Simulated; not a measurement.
# TiOs: further runs on the relaxed cell

An exercise on one series of results from a longer session: the logs are not shown, and one member is left open.

Method: DFT PBE, scalar-relativistic, plane waves, PAW.

1 further run of the same task is left out (set aside as unsound or not needed).

## The system as given

The structure is cubic, space group Pm-3m (No. 221). The conventional cell has a = 3.095 Å, b = 3.095 Å, c = 3.095 Å, α = 90.00°, β = 90.00°, γ = 90.00°. Ti (site symmetry m-3m) is surrounded by 8 Os at 2.68 Å. Os (site symmetry m-3m) is surrounded by 8 Ti at 2.68 Å.

Structure file:

```cif
data_structure
_symmetry_space_group_name_H-M 'P 1'
_symmetry_Int_Tables_number 1
_cell_length_a 3.0948
_cell_length_b 3.0948
_cell_length_c 3.0948
_cell_angle_alpha 90.000
_cell_angle_beta 90.000
_cell_angle_gamma 90.000
_cell_volume 29.64
loop_
_atom_site_label
_atom_site_type_symbol
_atom_site_fract_x
_atom_site_fract_y
_atom_site_fract_z
_atom_site_occupancy
Ti1 Ti 0.50000 0.50000 0.50000 1
Os1 Os 0.00000 0.00000 0.00000 1
```

This cell was relaxed beforehand with the same method: volume 14.82 Å³/atom, gap on the mesh none (metal).

The first run:

Input file input.yaml:

```yaml
crystal:
  lattice:
    - [3.0947506401, 0.0, 0.0]
    - [0.0, 3.0947506401, 0.0]
    - [0.0, 0.0, 3.0947506401]
  atoms:
    - { symbol: Ti, position: [0.5, 0.5, 0.5] }
    - { symbol: Os, position: [0.0, 0.0, 0.0] }
basis:
  ecutwfc: 420
kpoints:
  mp_grid: { grid: [14, 14, 14] }
  band_path:
    path:
      - [[0.0, 0.0, 0.0], [0.0, 0.5, 0.0], [0.5, 0.5, 0.0], [0.0, 0.0, 0.0], [0.5, 0.5, 0.5], [0.0, 0.5, 0.0]]
      - [[0.5, 0.5, 0.5], [0.5, 0.5, 0.0]]
    npoints: 14
hamiltonian:
  xc: pbe
scf:
  occupations: { method: gaussian, width: 0.1 }
  n_extra_bands: 6
output:
  forces: true
  stress: true
  eigenvalues: true
  populations: true
  dos: { projected: true, de: 0.02, nscf_kmesh: { grid: [21, 21, 21] } }
  bader: true
```

Started as:

```
$ dft run input.yaml --threads 1 --pin off --max-ram 2560MiB --backend cpu --events-out ev --progress --plain --runs-dir out
```

Steps of the session up to this table: Electronic structure at the relaxed geometry; The cell as listed, for comparison; Point at V/V0 = 0.97; Point at V/V0 = 1.03; The cell scaled to 0.94 of its volume; The cell scaled to 1.06 of its volume; The cell scaled to 0.91 of its volume; The cell scaled to 1.10 of its volume; The cell scaled to 0.88 of its volume.

One of the session's tables, all rows but one given; the rest of the session is left out.

It belongs to the step «Energy against volume». 

| volume (Å³/atom) | energy above the lowest point (meV/atom) | pressure (GPa) |
| --- | --- | --- |
| 13.042 | 205.4 | 41.26 |
| 13.486 | 109.0 | 28.41 |
| 13.931 | 45.8 | 17.40 |
| 14.375 | ? | ? |
| 14.820 | 0.0 | -0.01 |
| 15.265 | 9.7 | -6.85 |
| 15.709 | 37.0 | -12.67 |
| 16.302 | 96.1 | -19.09 |

Estimate the missing values for volume (Å³/atom) = 14.375.

Worked estimate for «energy above the lowest point (meV/atom)». A straight line through the neighbours (13.931, 45.8) and (14.820, 0.0) gives 45.8 + (0.0 − 45.8) × (14.375 − 13.931) / (14.820 − 13.931) = 22.9; a parabola fitted to 4 rows on both sides gives 10.8.

The run gave: energy above the lowest point (meV/atom): 10.8; pressure (GPa): 8.01. In «energy above the lowest point (meV/atom)» the line misses by +12.1 and the parabola by 0.0.

Caveats from the session: The projections leave out shells that the potentials don't hold, such as empty d states.

Wall-clock times with 2 atoms in the input, where recorded: PBE single point (9 runs), 4.1 to 30 s each on one thread of Intel Xeon Platinum 8259CL (Skylake/Cascade Lake); PBE cell relaxation, 18 s on one thread of Arm Neoverse V2. The times give a sense of scale, and aren't a controlled comparison. The hosts were shared with other jobs. The program was a development build.
